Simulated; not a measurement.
## ZnO: energy above lowest point and pressure against volume scale

Free energy against uniform scaling of the volume at fixed shape and fractions; periodic cell, basis, potentials, k mesh and filling as listed. The results are calculated, by an electronic-structure code.

The cell before it is scaled or strained (space group P6_3/mmc, No. 194):
```
ZnO
1.0
      3.2880     0.0000     0.0000
     -1.6440     2.8475     0.0000
      0.0000     0.0000     7.1304
Zn O
2 2
Direct
  0.00000 0.00000 0.75000
  0.00000 0.00000 0.25000
  0.33333 0.66667 0.25000
  0.66667 0.33333 0.75000
```

Settings of every row: functional LDA; dispersion none; potentials PAW; wave cutoff 500 eV; density cutoff 2000 eV; k mesh 12x12x4; k shift 0x0x0; occupations fixed; smearing width 0 eV; spin none.

Limits: minimum outside the range; the cell comes from a prototype or a list of computed structures and needn't be the stable phase.

```
row  volume scale  V (Å³/atom)  energy above lowest point (meV/atom)  pressure (GPa)
  1          0.94       15.688                                     0           -2.81
  2          0.96       16.022                                     8           -4.81
  3          0.98       16.356                                  19.9           -6.59
  4             1        16.69                                  35.3           -8.17
  5          1.02       17.024                                     ?               ?
  6          1.04       17.357                                  75.1          -10.81
  7          1.06       17.691                                  98.8          -11.91
```

Question: what energy above lowest point and pressure should row 5 give?

Worked fit of energy above lowest point. Take u = (V_r/V)^(2/3) − 1 with V_r = 16.523 Å³ an atom, which is twice the finite (Eulerian) strain; such expansions in the strain, on which the Birch-Murnaghan equation of state is built, carry the rest volume and the bulk modulus. The shown rows have u = 0.03518, 0.02074, 0.0068, -0.00668, -0.0323, -0.04451. Least squares give energy above lowest point = 27.2 − 1142.6 × u + 10486 × u² meV/atom; a straight line predicts inner rows, each left out in turn, worse (root mean square 6.5 against 0.043 meV/atom). The rows lie off it by 0.0, 0.0, 0.0, 0.0, 0.1, 0.0. The withheld row has u = -0.01972, so the fit gives 27.2 − 1142.6 × (-0.01972) + 10486 × (-0.01972)² = 53.8 meV/atom.

The calculation gave 53.8 meV/atom. The fit meets it to the printed digit.

Worked fit of pressure. Take u = (V_r/V)^(2/3) − 1 with V_r = 16.523 Å³ an atom, which is twice the finite (Eulerian) strain; such expansions in the strain, on which the Birch-Murnaghan equation of state is built, carry the rest volume and the bulk modulus. The shown rows have u = 0.03518, 0.02074, 0.0068, -0.00668, -0.0323, -0.04451. Least squares give pressure = −7.403 + 117.17 × u + 370.9 × u² + 295 × u³ GPa; a parabola predicts inner rows, each left out in turn, worse (root mean square 0.0057 against 0.0018 GPa). All shown rows lie on it to the printed digit. The withheld row has u = -0.01972, so the fit gives −7.403 + 117.17 × (-0.01972) + 370.9 × (-0.01972)² + 295 × (-0.01972)³ = -9.57 GPa.

The calculation gave -9.57 GPa. The fit meets it to the printed digit.

Cost: 7 timed runs behind this (inputs of 4 atoms) needed 4.8 to 9.1 s of wall time each (median 6.6 s), on one thread of Intel Xeon at 2.3 GHz. The hosts were shared with other jobs. The program was a development build.
